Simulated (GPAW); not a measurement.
A run of GPAW 26.7.0 is set up as follows.

Contents of run.py:

```python
from ase import Atoms
from ase.calculators.mixing import SumCalculator
from ase.filters import FrechetCellFilter
from ase.io import write
from ase.optimize import BFGS
from dftd3.ase import DFTD3
from gpaw import GPAW, PW, setup_paths

setup_paths.insert(0, '.')

atoms = Atoms(['Sb'],
              cell=[[0.0, 2.3712425216, 2.3712425216],
                    [2.3712425216, 0.0, 2.3712425216],
                    [2.3712425216, 2.3712425216, 0.0]],
              scaled_positions=[[0.0, 0.0, 0.0]],
              pbc=True)

calc = GPAW(mode=PW(600),
            xc='PBEsol',
            kpts={'size': (10, 10, 10), 'gamma': True},
            occupations={'name': 'fermi-dirac', 'width': 0.05},
            nbands=15,
            convergence={'density': 1e-05, 'forces': 0.0001},
            maxiter=150,
            txt='gpaw.txt')
atoms.calc = SumCalculator([calc, DFTD3(method='pbesol', damping='d3zero')])
opt = BFGS(FrechetCellFilter(atoms), trajectory='relax.traj', logfile='-')
done = opt.run(fmax=0.02, steps=60)
calc.write('gs.gpw')
write('result.traj', atoms)
print('Converged:', done)
print('Cell:', atoms.cell.cellpar().round(4))
print('Volume:', round(atoms.get_volume(), 4))
print(atoms.get_scaled_positions().round(5))
```

Potentials or basis: PAW data sets generated in the run's folder for this functional, pw.

Launch:

```bash
$ gpaw-setup -f PBEsol Sb
$ OMP_NUM_THREADS=1 python run.py
```

**Question.** Estimate the band gap on the k mesh.

**Answer.** None (metal or under the smearing width).

**Question.** Predict the dispersion energy per atom.

**Answer.** -0.220 eV.

**Question.** What does it give for the space group after relaxing (to 0.05 Å)?

**Answer.** Fm-3m (No. 225).

The path:
| step | energy change (eV) | largest force (eV/Å) | pressure (GPa) | volume (Å³) |
| --- | --- | --- | --- | --- |
| 1 | 0.0000 | 0.0000 | -2.96 | 26.67 |
| 2 | -0.0081 | 0.0000 | -1.78 | 26.11 |
| 3 | -0.0123 | 0.0000 | 0.11 | 25.33 |

Caveat: the real-space grid changes only in steps as the cell moves; pairwise dispersion overbinds metals, which lowers pressure and volume. The run has no spin-orbit coupling, so splittings on Sb are missing.

Run time: the PBEsol+D3 cell relaxation behind this needed 48 s on one thread of Arm Neoverse N1. The host was shared, so the time is rough.
